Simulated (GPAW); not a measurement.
# AlAs (F-43m) in GPAW: a series of runs, part 2 of 2

GPAW 26.7.0. The steps go on from the part before.

### 4 Dielectric tensor, PBE

run.py

```python
import numpy as np
import spglib
from ase import Atoms
from ase.dft.bandgap import bandgap
from ase.io import read, write
from gpaw import GPAW, PW
from gpaw.response.df import DielectricFunction

atoms = read('AlAs.cif')
cell, positions, numbers = spglib.find_primitive(
    (atoms.cell[:], atoms.get_scaled_positions(), atoms.numbers), symprec=1e-4)
atoms = Atoms(numbers, cell=cell, scaled_positions=positions, pbc=True)

calc = GPAW(mode=PW(500),
            xc='PBE',
            kpts={'size': (7, 7, 7), 'gamma': True},
            occupations={'name': 'fermi-dirac', 'width': 0.001},
            nbands=11,
            convergence={'density': 1e-06},
            maxiter=150,
            txt='gpaw.txt')
atoms.calc = calc
energy = atoms.get_potential_energy()
calc.write('gs.gpw')
write('result.traj', atoms)
print(f'Energy: {energy:.6f} eV')
print('Fermi level:', round(calc.get_fermi_level(), 4), 'eV')
print(f'Gap: {bandgap(calc)[0]:.4f} eV, direct: {bandgap(calc, direct=True)[0]:.4f} eV')

for size in [(14, 14, 14), (20, 20, 20)]:
    name = 'x'.join(str(n) for n in size)
    dense = calc.fixed_density(kpts={'size': size, 'gamma': True},
                               nbands=26, convergence={'bands': 20},
                               update_fermi_level=True, txt=f'dense-{name}.txt')
    dense.write(f'{name}.gpw', mode='all')
    df = DielectricFunction(f'{name}.gpw', frequencies=np.array([0.0]), hilbert=False, eta=0.001,
                            ecut=80, nbands=20, intraband=False, txt=f'df-{name}.txt')
    for xc in ['RPA', 'LR0.1', 'LR0.3']:
        for direction in ['x', 'y', 'z', [0, 1, 1], [1, 0, 1], [1, 1, 0]]:
            e0, e = df.get_macroscopic_dielectric_constant(xc=xc, direction=direction)
            print(f'{name} {xc} {direction}: {e0:.4f} without, {e:.4f} with local fields')
```

AlAs.cif

```cif
data_AlAs
_cell_length_a 5.66080000
_cell_length_b 5.66080000
_cell_length_c 5.66080000
_cell_angle_alpha 90.00000000
_cell_angle_beta 90.00000000
_cell_angle_gamma 90.00000000
_space_group_name_H-M_alt 'F-43m'
_space_group_name_Hall 'F -4 2 3'
_space_group_IT_number 216
loop_
_space_group_symop_operation_xyz
'x,y,z'
'y,-x,-z'
'-x,-y,z'
'-y,x,-z'
'x,-y,-z'
'y,x,z'
'-x,y,-z'
'-y,-x,z'
'z,x,y'
'-z,y,-x'
'z,-x,-y'
'-z,-y,x'
'-z,x,-y'
'z,y,x'
'-z,-x,y'
'z,-y,-x'
'y,z,x'
'-x,-z,y'
'-y,z,-x'
'x,-z,-y'
'-y,-z,x'
'x,z,y'
'y,-z,-x'
'-x,z,-y'
'x,y+1/2,z+1/2'
'y,-x+1/2,-z+1/2'
'-x,-y+1/2,z+1/2'
'-y,x+1/2,-z+1/2'
'x,-y+1/2,-z+1/2'
'y,x+1/2,z+1/2'
'-x,y+1/2,-z+1/2'
'-y,-x+1/2,z+1/2'
'z,x+1/2,y+1/2'
'-z,y+1/2,-x+1/2'
'z,-x+1/2,-y+1/2'
'-z,-y+1/2,x+1/2'
'-z,x+1/2,-y+1/2'
'z,y+1/2,x+1/2'
'-z,-x+1/2,y+1/2'
'z,-y+1/2,-x+1/2'
'y,z+1/2,x+1/2'
'-x,-z+1/2,y+1/2'
'-y,z+1/2,-x+1/2'
'x,-z+1/2,-y+1/2'
'-y,-z+1/2,x+1/2'
'x,z+1/2,y+1/2'
'y,-z+1/2,-x+1/2'
'-x,z+1/2,-y+1/2'
'x+1/2,y,z+1/2'
'y+1/2,-x,-z+1/2'
'-x+1/2,-y,z+1/2'
'-y+1/2,x,-z+1/2'
'x+1/2,-y,-z+1/2'
'y+1/2,x,z+1/2'
'-x+1/2,y,-z+1/2'
'-y+1/2,-x,z+1/2'
'z+1/2,x,y+1/2'
'-z+1/2,y,-x+1/2'
'z+1/2,-x,-y+1/2'
'-z+1/2,-y,x+1/2'
'-z+1/2,x,-y+1/2'
'z+1/2,y,x+1/2'
'-z+1/2,-x,y+1/2'
'z+1/2,-y,-x+1/2'
'y+1/2,z,x+1/2'
'-x+1/2,-z,y+1/2'
'-y+1/2,z,-x+1/2'
'x+1/2,-z,-y+1/2'
'-y+1/2,-z,x+1/2'
'x+1/2,z,y+1/2'
'y+1/2,-z,-x+1/2'
'-x+1/2,z,-y+1/2'
'x+1/2,y+1/2,z'
'y+1/2,-x+1/2,-z'
'-x+1/2,-y+1/2,z'
'-y+1/2,x+1/2,-z'
'x+1/2,-y+1/2,-z'
'y+1/2,x+1/2,z'
'-x+1/2,y+1/2,-z'
'-y+1/2,-x+1/2,z'
'z+1/2,x+1/2,y'
'-z+1/2,y+1/2,-x'
'z+1/2,-x+1/2,-y'
'-z+1/2,-y+1/2,x'
'-z+1/2,x+1/2,-y'
'z+1/2,y+1/2,x'
'-z+1/2,-x+1/2,y'
'z+1/2,-y+1/2,-x'
'y+1/2,z+1/2,x'
'-x+1/2,-z+1/2,y'
'-y+1/2,z+1/2,-x'
'x+1/2,-z+1/2,-y'
'-y+1/2,-z+1/2,x'
'x+1/2,z+1/2,y'
'y+1/2,-z+1/2,-x'
'-x+1/2,z+1/2,-y'
loop_
_atom_site_label
_atom_site_type_symbol
_atom_site_symmetry_multiplicity
_atom_site_Wyckoff_symbol
_atom_site_fract_x
_atom_site_fract_y
_atom_site_fract_z
_atom_site_occupancy
As1 As 4 c 0.2500000000 0.2500000000 0.2500000000 1
Al1 Al 4 a 0.0000000000 0.0000000000 0.0000000000 1
```

Potentials or basis: GPAW PAW data sets (gpaw-data 1.2.1), pw.

Run with:

```bash
> OMP_NUM_THREADS=1 python run.py
```

gpaw.txt:

```text
__  _  _
 | _ |_)|_||  |
 |__||  | ||/\| - 26.7.0

Input parameters:
  mode=PW(ecut=500.0),
  convergence={'density': 1e-06},
  kpts=MonkhorstPack(size=(7, 7, 7), gamma=True),
  maxiter=150,
  nbands=11,
  occupations=Occupations(name='fermi-dirac', width=0.001),
  xc=XC(name='PBE')

Diagonalizing LCAO Hamiltonian
Converting LCAO to pw mode

           As

       Al

Atoms  # Å, Bohr magnetons
|   | symbol |        x |        y |        z |    initial magnetic moments |
|---|--------|----------|----------|----------|-----------------------------|
| 0 |     As | 1.415200 | 1.415200 | 1.415200 | ( 0.0000,  0.0000,  0.0000) |
| 1 |     Al | 0.000000 | 0.000000 | 0.000000 | ( 0.0000,  0.0000,  0.0000) |

Unit cell  # Å
| periodic |        x |        y |        z |  lengths |    angles |
|----------|----------|----------|----------|----------|-----------|
|      yes | 0.000000 | 2.830400 | 2.830400 | 4.002790 | 60.000000 |
|      yes | 2.830400 | 0.000000 | 2.830400 | 4.002790 | 60.000000 |
|      yes | 2.830400 | 2.830400 | 0.000000 | 4.002790 | 60.000000 |

Number of symmetries: 24
Symmetry operations  # r_c * U_cc + t_c -> r_c
|    | kind |            matrix            |
|----|------|------------------------------|
|  0 |  E   |  1, 0, 0,  0, 1, 0,  0, 0, 1 |
|  1 |  σ   |  1, 0, 0,  0, 0, 1,  0, 1, 0 |
|  2 |  σ   |  1, 0,-1,  0, 1,-1,  0, 0,-1 |
|  3 |  C3  |  1, 0,-1,  0, 0,-1,  0, 1,-1 |
|  4 |  C3  |  1,-1, 0,  0,-1, 1,  0,-1, 0 |
|  5 |  σ   |  1,-1, 0,  0,-1, 0,  0,-1, 1 |
|  6 |  σ   |  0, 1, 0,  1, 0, 0,  0, 0, 1 |
|  7 |  C3  |  0, 1, 0,  0, 0, 1,  1, 0, 0 |
|  8 |  C2  |  0, 1,-1,  1, 0,-1,  0, 0,-1 |
|  9 |  S4  |  0, 1,-1,  0, 0,-1,  1, 0,-1 |
| 10 |  C3  |  0, 0, 1,  1, 0, 0,  0, 1, 0 |
| 11 |  σ   |  0, 0, 1,  0, 1, 0,  1, 0, 0 |
| 12 |  S4  |  0, 0,-1,  1, 0,-1,  0, 1,-1 |
| 13 |  C3  |  0, 0,-1,  0, 1,-1,  1, 0,-1 |
| 14 |  S4  |  0,-1, 1,  1,-1, 0,  0,-1, 0 |
| 15 |  C2  |  0,-1, 1,  0,-1, 0,  1,-1, 0 |
| 16 |  C3  |  0,-1, 0,  1,-1, 0,  0,-1, 1 |
| 17 |  S4  |  0,-1, 0,  0,-1, 1,  1,-1, 0 |
| 18 |  S4  | -1, 1, 0, -1, 0, 1, -1, 0, 0 |
| 19 |  C3  | -1, 1, 0, -1, 0, 0, -1, 0, 1 |
| 20 |  C3  | -1, 0, 1, -1, 1, 0, -1, 0, 0 |
| 21 |  S4  | -1, 0, 1, -1, 0, 0, -1, 1, 0 |
| 22 |  σ   | -1, 0, 0, -1, 1, 0, -1, 0, 1 |
| 23 |  C2  | -1, 0, 0, -1, 0, 1, -1, 1, 0 |

BZ-sampling:
  Number of BZ points: 343
  Number of IBZ points: 20

  Monkhorst-Pack size: [7, 7, 7]
  Monkhorst-Pack shift: [0, 0, 0]

K-points  # in reciprocal-cell coordinates
|     |                                coordinates |     weight |
[... 58 lines left out ...]
    name:    Aluminium
    Z:       13.0
    valence: 3
    core:    10
    charge:  0.0  # [|e|]
    compensation charges:
      type: gauss
      rc: 0.34  # [Å]
      lmax: 2
    cutoffs:
      filter: 1.91  # [Å]
      core: 2.36  # [Å]
    projectors
    | kind |    occ | energy [eV] | rcut [Å] |
    |------|--------|-------------|----------|
    |   3s |  2.000 |      -7.753 |    1.085 |
    |   3p |  1.000 |      -2.712 |    1.085 |
    |    s |        |      19.459 |    1.085 |
    |    p |        |      24.499 |    1.085 |
    |    d |        |       0.000 |    1.085 |

    Using partial waves for Al as LCAO basis

Reference energy: -68106.396865  # eV

eigensolver:
  PPCG
  Converge bands: occupied
  niter=2

density mixing:
  MSR1-Mixer
  Pratt-step length: 0.05
  Maximum mixing coefficient: 0.75
  Old densities: 10
  SVD Regularization: 0.005
  Good broyden scale: 1.0
  Trust region scale: 1.0
  Backstep threshold: 4.0
  History deletion threshold: 6.0
  Fourier metric: weight=20.0, sigma=0.015

occupation numbers:
  Fermi-Dirac:
    width: 0.0010  # eV

poisson solver:
  ecut: 4000.0  # eV

xc functional:
  name: PBE with 2 nearest neighbor stencil

convergence criteria:
- Maximum integral of absolute [dens]ity change: 1e-06 electrons / valence electron
- Maximum [total energy] change in last 3 cyles: 0.0005 eV / valence electron
- Maximum integral of absolute [eigenst]ate change: 4e-08 eV^2 / valence electron
maximum number of iterations: 150

SCF iterations
|iter     | |      energy | eigst |  dens |
|---------|-|-------------|-------|-------|
|iter:   1| |   -9.474864 | -0.44 |       |
|iter:   2| |   -9.450593 | -2.66 | -0.83 |
|iter:   3| |   -9.347053 | -2.06 | -0.86 |
|iter:   4| |   -9.348111 | -3.48 | -1.47 |
|iter:   5| |   -9.348270c| -4.56 | -2.02 |
|iter:   6| |   -9.348280c| -6.14 | -2.83 |
|iter:   7| |   -9.348281c| -7.71c| -3.76 |
|iter:   8| |   -9.348281c| -8.56c| -4.18 |
|iter:   9| |   -9.348281c| -9.13c| -5.26 |
|iter:  10| |   -9.348281c| -9.44c| -5.71 |
|iter:  11| |   -9.348281c|-10.67c| -6.83c|

Converged in 11 steps
Energy contributions relative to reference atoms: (reference = -68106.396865)

Energy contributions:
  Kinetic:          19.518960
  Coulomb:         -17.294238
  Zero:             -0.014463
  External:          0.000000
  Xc:              -11.558541
  Entropy:          -0.000000
  Spinorbit:         0.000000
  ----------------------------
  Free energy:      -9.348281
  Extrapolated:     -9.348281

dipole moment: (-13.023729, -13.023729, -13.023729)  # |e|*Ang

Fermi level: 5.091
Eigenvalues  # (at kpt = [0.000, 0.000, 0.000])
| band index |      eig [eV] | occ [0-2] |
|------------|---------------|-----------|
|          0 |        -7.550 |     2.000 |
|          1 |         4.311 |     2.000 |
|          2 |         4.311 |     2.000 |
|          3 |         4.311 |     2.000 |
|          4 |         6.375 |     0.000 |
|          5 |         8.603 |     0.000 |
|          6 |         8.603 |     0.000 |
|          7 |         8.603 |     0.000 |
|          8 |        13.222 |     0.000 |
|          9 |        13.347 |     0.000 |
|         10 |        13.347 |     0.000 |

Gap: 1.542 eV
Transition (v -> c):
  (s=0, k=0, n=3, [0.00, 0.00, 0.00]) -> (s=0, k=16, n=4, [0.43, 0.43, 0.00])
Direct/indirect transitions are different
Direct gap: 2.064 eV
Transition at: (s=0, k=0, n=3, [0.00, 0.00, 0.00])
# Writing to gs.gpw (mode='')
```

Hardware: 1 thread of Arm Neoverse V1, shared host.

Results:

| Quantity | Value |
| --- | --- |
| Free energy | -9.3483 eV |
| Band gap on the k mesh | 1.54 eV, indirect (least direct gap 2.06 eV) |
| Electronic dielectric tensor (diagonal) | 8.51 |

Electronic dielectric tensor:
```
8.51 0.00 0.00
0.00 8.51 0.00
0.00 0.00 8.51
```

Caveat: the long-wavelength limit can be off by a per cent or two.

### 5 For comparison

An earlier run on the cell as given: functional PBE; potentials or basis GPAW PAW data sets (gpaw-data 1.2.1); cutoff 600 eV; basis pw; k mesh 8 × 8 × 8; occupations fermi-dirac, width 0.05 eV; no spin polarisation.

- Pressure: 2.9 GPa
- Band gap on the k mesh: 1.43 eV, indirect (least direct gap 2.06 eV)

### 6 The runs side by side

| task | potentials or basis | k mesh | cutoff (eV) | smearing | kernel | response ecut | response k mesh | response bands | kernels | gap on the mesh (eV) |
| --- | --- | --- | --- | --- | --- | --- | --- | --- | --- | --- |
| eps q | PAW data sets generated in the run's folder for this functional, pw | 7 × 7 × 7 | 500 | fermi-dirac 0.001 eV | ALDA | 50 eV | 13 × 13 × 13 | 24 | - | 1.54 |
| dielectric tensor | GPAW PAW data sets (gpaw-data 1.2.1), pw | 7 × 7 × 7 | 500 | fermi-dirac 0.001 eV | - | 80 eV | 20 × 20 × 20 | 20 | ["RPA", "LR0.1", "LR0.3"] | 1.54 |
| single point | GPAW PAW data sets (gpaw-data 1.2.1), pw | 8 × 8 × 8 | 600 | fermi-dirac 0.05 eV | - | - | - | - | - | 1.43 |

Alike in all rows: level PBE; no spin polarisation; cell as given.

Caveats: an odd mesh through Γ misses points on the zone boundary, where band edges often lie (some runs); the long-wavelength limit can be off by a per cent or two (some runs).

Absolute energies hang on the potentials; compare differences alone.

### 7 Against experiment

Step 4. A measured high-frequency dielectric constant of AlAs is 8.16 (a printed reference work, textbook); the calculated 8.51 misses it by +4.2 %.
